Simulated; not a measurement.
**K3IO: what changed settings do**

Aim: change settings of a sound input for K3IO at random, sound and unsound, see how each run ends, and step back from each failure until it runs.

Computed with an electronic-structure code (DFT PBE, scalar-relativistic, plane waves, PAW for the reference; the trials change it, as their inputs show, unless a step's input says otherwise).

3 further runs of the same task are left out: 1 that didn't finish, 2 set aside as unsound or not needed.

## 1. The system as given

The structure is cubic, space group Pm-3m (No. 221). The conventional cell has a = 5.294 Å, b = 5.294 Å, c = 5.294 Å, α = 90.00°, β = 90.00°, γ = 90.00°. Around K (site symmetry 4/mmm) lie 2 O at 2.65 Å and 8 K at 3.74 Å and 4 I at 3.74 Å. I (site symmetry m-3m) is surrounded by 12 K at 3.74 Å. Around O (site symmetry m-3m) lie 6 K at 2.65 Å.

As a file:

```cif
data_structure
_symmetry_space_group_name_H-M 'P 1'
_symmetry_Int_Tables_number 1
_cell_length_a 5.2942
_cell_length_b 5.2942
_cell_length_c 5.2942
_cell_angle_alpha 90.000
_cell_angle_beta 90.000
_cell_angle_gamma 90.000
_cell_volume 148.39
loop_
_atom_site_label
_atom_site_type_symbol
_atom_site_fract_x
_atom_site_fract_y
_atom_site_fract_z
_atom_site_occupancy
K1 K 0.50000 0.00000 0.00000 1
K2 K 0.00000 0.00000 0.50000 1
K3 K 0.00000 0.50000 0.00000 1
I1 I 0.50000 0.50000 0.50000 1
O1 O 0.00000 0.00000 0.00000 1
```

The structure comes from the Materials Project (structure only); it is used as listed.

## 2. The reference input

input.yaml

```yaml
crystal:
  lattice:
    - [5.29423015, 0.0, 0.0]
    - [0.0, 5.29423015, 0.0]
    - [0.0, 0.0, 5.29423015]
  atoms:
    - { symbol: K, position: [0.5, 0.0, 0.0] }
    - { symbol: K, position: [0.0, 0.0, 0.5] }
    - { symbol: K, position: [0.0, 0.5, 0.0] }
    - { symbol: I, position: [0.5, 0.5, 0.5] }
    - { symbol: O, position: [0.0, 0.0, 0.0] }
basis:
  ecutwfc: 420
kpoints:
  mp_grid: { grid: [4, 4, 4] }
hamiltonian:
  xc: pbe
scf:
  occupations: { method: gaussian, width: 0.1 }
output:
  forces: true
  stress: true
  eigenvalues: true
```

Its results, from an earlier run: -2539.4882 eV/atom at zero smearing, pressure 0.94 GPa, largest force 0.000 eV/Å, gap on the mesh 1.13 eV, in 7 SCF cycles and 5.8 s.

The inputs are trials, many of them unsound on purpose. Their numbers show the effect of the settings and aren't properties of the material. Energies are extrapolated to zero smearing. Many trials also carry a cap on SCF cycles, which stays when other changes are undone.

## 3. Trial 1

Changes to input.yaml since step 2:

```diff
@@ -13,4 +13,5 @@
   ecutwfc: 420
+  precision: f64
 kpoints:
-  mp_grid: { grid: [4, 4, 4] }
+  mp_grid: { grid: [1, 1, 1], shift: [0, 0, 0.5] }
 hamiltonian:
@@ -18,3 +19,3 @@
 scf:
-  occupations: { method: gaussian, width: 0.1 }
+  occupations: { method: fixed }
 output:
@@ -23 +24,2 @@
   eigenvalues: true
+  optics: { e_range: [0, 10], sigma: 0.2 }
```

Started as:

```sh
> dft run input.yaml --threads 1 --pin off --max-ram 1331MiB --backend cpu --events-out ev --progress --plain --runs-dir out
```

Standard output (excerpt; [...] marks lines left out):

```text
Warning: RAYON_NUM_THREADS=1 ignored (pool sized by the plan → 1); use --threads N
[...]
Pseudopotentials: kind: paw
Pseudopotential: K, paw, valence charge 9, recommended cutoff 420 eV (normal), K.paw
Pseudopotential: I, paw, valence charge 17, recommended cutoff 420 eV (normal), I.paw
Pseudopotential: O, paw, valence charge 6, recommended cutoff 420 eV (normal), O.paw
Functional definition: PBE
[...]
Crystal: 5 atoms, lattice volume = 148.391 Å³
Basis set: ecut = 420 eV, 2945 PW (Γ), exchange–correlation on 72×72×72 points (8 copies of the dense FFT grid, shifted against one another)
Bands: 30, of which v1, the nominal top of the filled ones, is band 25 counted from 1 (24 counted from 0)
Symmetry: 16 space group operations
k-points: 1
[...]
SCF iter   1: F=—  HF=-12696.704401 eV  |F-HF|=—  |Δ(HF+E_count)|=         —  Δρ=1.14e-2  dr2=1.30e-1  ethr=1.77e-3  ⟨swp⟩=6.0  Hψ=111  notcnv=0  defer=3
[...]
SCF iter  11: F=-12696.720667 eV  HF=-12696.720667 eV  |F-HF|=1.82e-12  |Δ(HF+E_count)|=  3.46e-11  Δρ=3.54e-8  dr2=1.65e-12  ethr=1.00e-12  ⟨swp⟩=15.0  Hψ=176  notcnv=0
[...]
SCF converged after 11 iterations
Free energy (F): -12696.720667 eV
[...]
E sigma→0 (E₀):  -12696.720667 eV
Fermi energy:    5.624787 eV
[...]
--- Forces (eV/Å), atoms counted from 1 ---
  atom   1  K      0.00000000     0.00000000     0.00000000
  atom   2  K      0.00000000     0.00000000     0.00000000
  atom   3  K      0.00000000     0.00000000     0.00000000
  atom   4  I     -0.00000000     0.00000000     0.00000000
  atom   5  O      0.00000000    -0.00000000     0.00000000
[...]
--- Stress (GPa, compression-positive) ---
        7.410922       0.000000       0.000000
        0.000000       7.410922       0.000000
        0.000000       0.000000      -7.964650
  P = ⅓ Tr σ = 2.2857 GPa (22.857 kbar)
--- Band table (eV) ---
[...]
```

It took 17 s on 1 thread of an x86-64 CPU, shared host; peak memory 0.53 GiB.

The run converges in 11 SCF iterations on 1 irreducible k-points: energy 144 meV per atom above the reference, pressure 2.29 GPa, gap between the k-points 2.53 eV.

## 4. Trial 2

Changes to input.yaml since step 2:

```diff
@@ -16,3 +16,3 @@
 hamiltonian:
-  xc: pbe
+  xc: rpbe
 scf:
```

Started as:

```sh
> dft run input.yaml --threads 1 --pin off --max-ram 1331MiB --backend cpu --events-out ev --progress --plain --runs-dir out
```

Standard output (excerpt; [...] marks lines left out):

```text
Warning: RAYON_NUM_THREADS=1 ignored (pool sized by the plan → 1); use --threads N
[...]
Pseudopotentials: kind: paw
Pseudopotential: K, paw, valence charge 9, recommended cutoff 420 eV (normal), K.paw
Pseudopotential: I, paw, valence charge 17, recommended cutoff 420 eV (normal), I.paw
Pseudopotential: O, paw, valence charge 6, recommended cutoff 420 eV (normal), O.paw
Functional definition: RPBE
[...]
Crystal: 5 atoms, lattice volume = 148.391 Å³
Basis set: ecut = 420 eV, 2945 PW (Γ), exchange–correlation on 72×72×72 points (8 copies of the dense FFT grid, shifted against one another)
Bands: 30, of which v1, the nominal top of the filled ones, is band 25 counted from 1 (24 counted from 0)
Symmetry: 48 space group operations
Space group: Pm-3m (ITA 221), of the structure as read, at distance tolerance 5.3e-5 Å
k-points: 10 of 64
[...]
SCF iter   1: F=—  HF=-12721.009203 eV  |F-HF|=—  |Δ(HF+E_count)|=         —  Δρ=3.51e-3  dr2=2.38e-2  ethr=1.77e-3  ⟨swp⟩=8.7  Hψ=1545  notcnv=0
[...]
SCF iter   7: F=-12721.001925 eV  HF=-12721.001925 eV  |F-HF|=1.65e-7  |Δ(HF+E_count)|=   9.76e-7  Δρ=6.94e-6  dr2=4.23e-8  ethr=2.00e-10  ⟨swp⟩=8.0  Hψ=1381  notcnv=0
[...]
SCF converged after 7 iterations
Free energy (F): -12721.001925 eV
[...]
E sigma→0 (E₀):  -12721.001925 eV
Fermi energy:    6.472065 eV
[...]
--- Forces (eV/Å), atoms counted from 1 ---
  atom   1  K      0.00000000    -0.00000000    -0.00000000
  atom   2  K      0.00000000     0.00000000    -0.00000000
  atom   3  K      0.00000000     0.00000000    -0.00000000
  atom   4  I      0.00000000     0.00000000     0.00000000
  atom   5  O     -0.00000000     0.00000000     0.00000000
[...]
--- Stress (GPa, compression-positive) ---
        2.528859       0.000000       0.000000
        0.000000       2.528859       0.000000
        0.000000       0.000000       2.528859
  P = ⅓ Tr σ = 2.5289 GPa (25.289 kbar)
--- Band table (eV; the first three rows and the last of 10) ---
[...]
```

Run time: 5.2 s. Hardware: 1 thread of an x86-64 CPU, shared host; peak memory 0.39 GiB.

The run converges in 7 SCF iterations on 10 irreducible k-points: pressure 2.53 GPa, gap between the k-points 1.32 eV.

## 5. Trial 3

Changes to input.yaml since step 2:

```diff
@@ -12,9 +12,17 @@
 basis:
-  ecutwfc: 420
+  ecutwfc: "44 Ry"
 kpoints:
-  mp_grid: { grid: [4, 4, 4] }
+  mp_grid: { kspacing: 0.64 }
 hamiltonian:
-  xc: pbe
+  xc: rpbe
 scf:
   occupations: { method: gaussian, width: 0.1 }
+  mixing:
+    beta: 0.7
+    ndim: 6
+    preconditioner: kerker_dos
+    globalisation: backtrack
+  initial_density: { chi_scale: 0, normalization: atom }
+  eigensolver: { kind: davidson, full_accuracy: true }
+  max_iter: 91
 output:
```

Started as:

```sh
> dft run input.yaml --threads 1 --pin off --max-ram 1331MiB --backend cpu --events-out ev --progress --plain --runs-dir out
```

Standard output (excerpt; [...] marks lines left out):

```text
Warning: RAYON_NUM_THREADS=1 ignored (pool sized by the plan → 1); use --threads N
[...]
Pseudopotentials: kind: paw
Pseudopotential: K, paw, valence charge 9, recommended cutoff 420 eV (normal), K.paw
Pseudopotential: I, paw, valence charge 17, recommended cutoff 420 eV (normal), I.paw
Pseudopotential: O, paw, valence charge 6, recommended cutoff 420 eV (normal), O.paw
Functional definition: RPBE
[...]
Crystal: 5 atoms, lattice volume = 148.391 Å³
Basis set: ecut = 598.650497411736 eV, 4945 PW (Γ), exchange–correlation on 90×90×90 points (8 copies of the dense FFT grid, shifted against one another)
Bands: 30, of which v1, the nominal top of the filled ones, is band 25 counted from 1 (24 counted from 0)
Symmetry: 48 space group operations
Space group: Pm-3m (ITA 221), of the structure as read, at distance tolerance 5.3e-5 Å
k-points: 4 of 8
[...]
SCF converged after 11 iterations
Stability not checked: this state was not tested for a lower state beside it, because the mixer in use, unlike msr1, does not test its closes by its own steps (another_mixer; see scf.mixing.algorithm and scf.lower_state_search)
Free energy (F): -12720.916261 eV
[...]
E sigma→0 (E₀):  -12720.916261 eV
Fermi energy:    6.503053 eV
[...]
--- Forces (eV/Å), atoms counted from 1 ---
  atom   1  K     -0.00000000     0.00000000     0.00000000
  atom   2  K      0.00000000     0.00000000     0.00000000
  atom   3  K      0.00000000     0.00000000    -0.00000000
  atom   4  I     -0.00000000    -0.00000000     0.00000000
  atom   5  O     -0.00000000    -0.00000000     0.00000000
[...]
--- Stress (GPa, compression-positive) ---
        2.742413      -0.000000       0.000000
       -0.000000       2.742413       0.000000
        0.000000       0.000000       2.742413
  P = ⅓ Tr σ = 2.7424 GPa (27.424 kbar)
--- Band table (eV) ---
[...]
```

Run time: 14 s. Hardware: 1 thread of an x86-64 CPU, shared host; peak memory 0.42 GiB.

The run converges in 11 SCF iterations on 4 irreducible k-points: pressure 2.74 GPa, gap between the k-points 1.28 eV.

## 6. Trial 4

Changes to input.yaml since step 2:

```diff
@@ -19,2 +19,4 @@
   occupations: { method: gaussian, width: 0.1 }
+  eigensolver: { kind: davidson, full_accuracy: true }
+  max_iter: 51
 output:
```

Started as:

```sh
> dft run input.yaml --threads 1 --pin off --max-ram 1331MiB --backend cpu --events-out ev --progress --plain --runs-dir out
```

Standard output (excerpt; [...] marks lines left out):

```text
Warning: RAYON_NUM_THREADS=1 ignored (pool sized by the plan → 1); use --threads N
[...]
Pseudopotentials: kind: paw
Pseudopotential: K, paw, valence charge 9, recommended cutoff 420 eV (normal), K.paw
Pseudopotential: I, paw, valence charge 17, recommended cutoff 420 eV (normal), I.paw
Pseudopotential: O, paw, valence charge 6, recommended cutoff 420 eV (normal), O.paw
Functional definition: PBE
[...]
Crystal: 5 atoms, lattice volume = 148.391 Å³
Basis set: ecut = 420 eV, 2945 PW (Γ), exchange–correlation on 72×72×72 points (8 copies of the dense FFT grid, shifted against one another)
Bands: 30, of which v1, the nominal top of the filled ones, is band 25 counted from 1 (24 counted from 0)
Symmetry: 48 space group operations
Space group: Pm-3m (ITA 221), of the structure as read, at distance tolerance 5.3e-5 Å
k-points: 10 of 64
[...]
SCF iter   1: F=—  HF=-12697.440480 eV  |F-HF|=—  |Δ(HF+E_count)|=         —  Δρ=6.39e-4  dr2=7.27e-4  ethr=1.00e-12  ⟨swp⟩=20.0  Hψ=4694  notcnv=54  reapply=13
[...]
SCF iter   6: F=-12697.440768 eV  HF=-12697.440768 eV  |F-HF|=1.16e-8  |Δ(HF+E_count)|=   2.18e-7  Δρ=2.47e-6  dr2=8.11e-9  ethr=1.05e-12 (applied; sched 1.00e-12)  ⟨swp⟩=7.3  Hψ=1202  notcnv=0
[...]
SCF converged after 6 iterations
Free energy (F): -12697.440768 eV
[...]
E sigma→0 (E₀):  -12697.440768 eV
Fermi energy:    6.137828 eV
[...]
--- Forces (eV/Å), atoms counted from 1 ---
  atom   1  K     -0.00000000    -0.00000000    -0.00000000
  atom   2  K      0.00000000     0.00000000    -0.00000000
  atom   3  K      0.00000000    -0.00000000    -0.00000000
  atom   4  I      0.00000000     0.00000000     0.00000000
  atom   5  O     -0.00000000     0.00000000    -0.00000000
[...]
--- Stress (GPa, compression-positive) ---
        0.943917       0.000000       0.000000
        0.000000       0.943917       0.000000
        0.000000       0.000000       0.943917
  P = ⅓ Tr σ = 0.9439 GPa (9.439 kbar)
--- Band table (eV; the first three rows and the last of 10) ---
[...]
```

Wall time 13 s (1 thread of an x86-64 CPU, shared host); peak memory 0.39 GiB.

The run converges in 6 SCF iterations on 10 irreducible k-points: the reference's energy to 0.01 meV per atom, pressure 0.94 GPa, gap between the k-points 1.13 eV.

## 7. Trial 5

input.yaml

```yaml
crystal:
  lattice:
    - [5.5305853734, 0.0, 0.0]
    - [0.0, 5.5305853734, 0.0]
    - [0.0, 0.0, 5.5305853734]
  atoms:
    - { symbol: K, position: [0.5, 0.0, 0.0], spin: 0.5 }
    - { symbol: K, position: [0.0, 0.0, 0.5] }
    - { symbol: K, position: [0.0, 0.5, 0.0] }
    - { symbol: I, position: [0.5, 0.5, 0.5] }
    - { symbol: O, position: [0.0, 0.0, 0.0] }
basis:
  ecutwfc: "22 Ha"
kpoints:
  mp_grid: { grid: [1, 1, 1], shift: [0.5, 0.5, 0.5] }
hamiltonian:
  xc: pbe
  hubbard:
    sites: [{ species: O, l: p, u_eff: 1.8 }]
    projectors: ortho-atomic
  dispersion: d3bjatm
scf:
  occupations: { method: gaussian, width: 0.1 }
  lower_state_search: "off"
  max_iter: 80
  convergence: { dr2_threshold: "1e-8 eV" }
output:
  forces: true
  stress: true
  eigenvalues: true
  populations: true
magnetization:
  spin_polarized: true
```

Started as:

```sh
> dft run input.yaml --threads 1 --pin off --max-ram 1331MiB --backend cpu --events-out ev --progress --plain --runs-dir out
```

Standard output (excerpt; [...] marks lines left out):

```text
Warning: output.stress: scf.convergence.dr2_threshold = 1e-8 eV is looser than the 5e-10 eV advised for a printed stress (1e-10 eV for each atom of the cell: 5). What an SCF threshold leaves in a stress goes as its square root, and in the free energy as the threshold itself, and one [...]
Warning: RAYON_NUM_THREADS=1 ignored (pool sized by the plan → 1); use --threads N
[...]
Pseudopotentials: kind: paw
Pseudopotential: K, paw, valence charge 9, recommended cutoff 420 eV (normal), K.paw
Pseudopotential: I, paw, valence charge 17, recommended cutoff 420 eV (normal), I.paw
Pseudopotential: O, paw, valence charge 6, recommended cutoff 420 eV (normal), O.paw
Functional definition: PBE
[...]
Crystal: 5 atoms, lattice volume = 169.166 Å³
Basis set: ecut = 598.650497411736 eV, 5575 PW (Γ), exchange–correlation on 90×90×90 points (8 copies of the dense FFT grid, shifted against one another)
Bands: 31, of which v1, the nominal top of the filled ones, is band 25 counted from 1 (24 counted from 0)
Symmetry: 16 space group operations
Space group: P4/mmm (ITA 123), of the structure as read, at distance tolerance 5.5e-5 Å
[...]
WARN: the starting moments were not kept: the SCF closed with an absolute magnetisation of 5.2e-6 μB, where they sum to 0.5 μB in size (1 site). That is at most 0.1 of that sum. Measured as dr2_m measures the in/out step, that magnetisation stands 1.2e-11 eV from none, at or under the [...]
Spin contamination: 0.0000 ħ² per cell (⟨S²⟩ above its minimum at these occupations)
Per-site moments (μB) at R_I (Å): [(1.1590260383881325e-7, 1.1406832332637502), (1.2187731597064952e-7, 1.1406832332637502), (1.2187731578049528e-7, 1.1406832332637502), (8.509108371013286e-8, 1.613169698853188), (-2.3680001825034116e-6, 1.1406832332637502)]
Free energy (F): -12699.691153 eV
[...]
E sigma→0 (E₀):  -12699.691153 eV
Fermi energy:    5.221213 eV
[...]
--- Forces (eV/Å), atoms counted from 1 ---
  atom   1  K     -0.00000000     0.00000000     0.00000000
  atom   2  K      0.00000000    -0.00000000     0.00000000
  atom   3  K      0.00000000     0.00000000     0.00000000
  atom   4  I      0.00000000     0.00000000     0.00000000
  atom   5  O     -0.00000000     0.00000000     0.00000000
[...]
--- Stress (GPa, compression-positive) ---
       -4.888354       0.000000       0.000000
        0.000000      -4.888355       0.000000
        0.000000       0.000000      -4.888355
  P = ⅓ Tr σ = -4.8884 GPa (-48.884 kbar)
--- Band table (eV) ---
[...]
Occupation matrices written to <dir>
--- Löwdin populations: 5 sites ---
  site symbol       q [e]    m [muB]
     0      K      8.1936     0.0000
     1      K      8.1936     0.0000
     2      K      8.1936     0.0000
     3      I     17.9528     0.0000
     4      O      7.2331    -0.0000
  spilling = 0.004664 (of n_electrons = 50.000000)
```

Wall time 8.5 s (1 thread of an x86-64 CPU, shared host); peak memory 0.46 GiB.

The run converges in 14 SCF iterations on 1 irreducible k-points: pressure -4.89 GPa, gap between the k-points 4.74 eV, cell moment 0.00 μB. It warns that the starting moments were lost; that the typed SCF threshold is loose for the stress. Under a U the state reached may not be the lowest.

## 8. Trial 6

Changes to input.yaml since step 2:

```diff
@@ -17,2 +17,3 @@
   xc: pbe
+  hubbard: { sites: [{ species: O, l: p, u_eff: 8.1 }], projectors: atomic }
 scf:
```

Started as:

```sh
> dft run input.yaml --threads 1 --pin off --max-ram 1331MiB --backend cpu --events-out ev --progress --plain --runs-dir out
```

Standard output (excerpt; [...] marks lines left out):

```text
Warning: RAYON_NUM_THREADS=1 ignored (pool sized by the plan → 1); use --threads N
[...]
Pseudopotentials: kind: paw
Pseudopotential: K, paw, valence charge 9, recommended cutoff 420 eV (normal), K.paw
Pseudopotential: I, paw, valence charge 17, recommended cutoff 420 eV (normal), I.paw
Pseudopotential: O, paw, valence charge 6, recommended cutoff 420 eV (normal), O.paw
Functional definition: PBE
[...]
Crystal: 5 atoms, lattice volume = 148.391 Å³
Basis set: ecut = 420 eV, 2945 PW (Γ), exchange–correlation on 72×72×72 points (8 copies of the dense FFT grid, shifted against one another)
Bands: 30, of which v1, the nominal top of the filled ones, is band 25 counted from 1 (24 counted from 0)
Symmetry: 48 space group operations
Space group: Pm-3m (ITA 221), of the structure as read, at distance tolerance 5.3e-5 Å
k-points: 10 of 64
[...]
SCF iter   1: F=—  HF=-12698.304284 eV  |F-HF|=—  |Δ(HF+E_count)|=         —  Δρ=5.45e-2  dr2=1.05e1  ethr=3.10e-3  ⟨swp⟩=8.6  Hψ=1435  notcnv=0
[...]
SCF iter   9: F=-12696.037276 eV  HF=-12696.037275 eV  |F-HF|=1.16e-8  |Δ(HF+E_count)|=   1.84e-6  Δρ=3.24e-6  dr2=1.69e-8  ethr=2.00e-10  ⟨swp⟩=14.4  Hψ=1805  notcnv=0
[...]
SCF converged after 9 iterations
Free energy (F): -12696.037276 eV
[...]
E sigma→0 (E₀):  -12696.037276 eV
Fermi energy:    5.111480 eV
[...]
--- Forces (eV/Å), atoms counted from 1 ---
  atom   1  K     -0.00000000    -0.00000000     0.00000000
  atom   2  K      0.00000000     0.00000000     0.00000000
  atom   3  K      0.00000000     0.00000000    -0.00000000
  atom   4  I      0.00000000     0.00000000     0.00000000
  atom   5  O     -0.00000000     0.00000000    -0.00000000
[...]
--- Stress (GPa, compression-positive) ---
        0.271784      -0.000000       0.000000
        0.000000       0.271784       0.000000
        0.000000       0.000000       0.271784
  P = ⅓ Tr σ = 0.2718 GPa (2.718 kbar)
--- Band table (eV; the first three rows and the last of 10) ---
[...]
Occupation matrices written to <dir>
```

It took 7.3 s on 1 thread of an x86-64 CPU, shared host; peak memory 0.4 GiB.

The run converges in 9 SCF iterations on 10 irreducible k-points: pressure 0.27 GPa, gap between the k-points 3.18 eV. Under a U the state reached may not be the lowest.

## 9. The trials side by side

| trial | keys drawn | first outcome | set back | last run, energy against the reference (per atom) | its CPU time |
| --- | --- | --- | --- | --- | --- |
| 1 | the k-points, the occupations, the task, the grid and accuracy keys | converged | none | 144 meV | 17 s |
| 2 | the functional | converged | none | n/a | 5.2 s |
| 3 | the wavefunction cutoff, the k-points, the mixing, the solver, the functional | converged | none | n/a | 14 s |
| 4 | the solver | converged | none | 0.00 meV | 13 s |
| 5 | the Hubbard term, the structure, the dispersion correction, the wavefunction cutoff, the SCF limits, the k-points, the spin settings | converged | none | n/a | 8.5 s |
| 6 | the Hubbard term | converged | none | n/a | 7.3 s |

Of the 6 drawn inputs in this table 6 converged at once. Energies (at zero smearing) are compared only where functional, U, dispersion, potentials, charge, fields and number of atoms are the reference's. Settings here are deliberately varied, not converged.
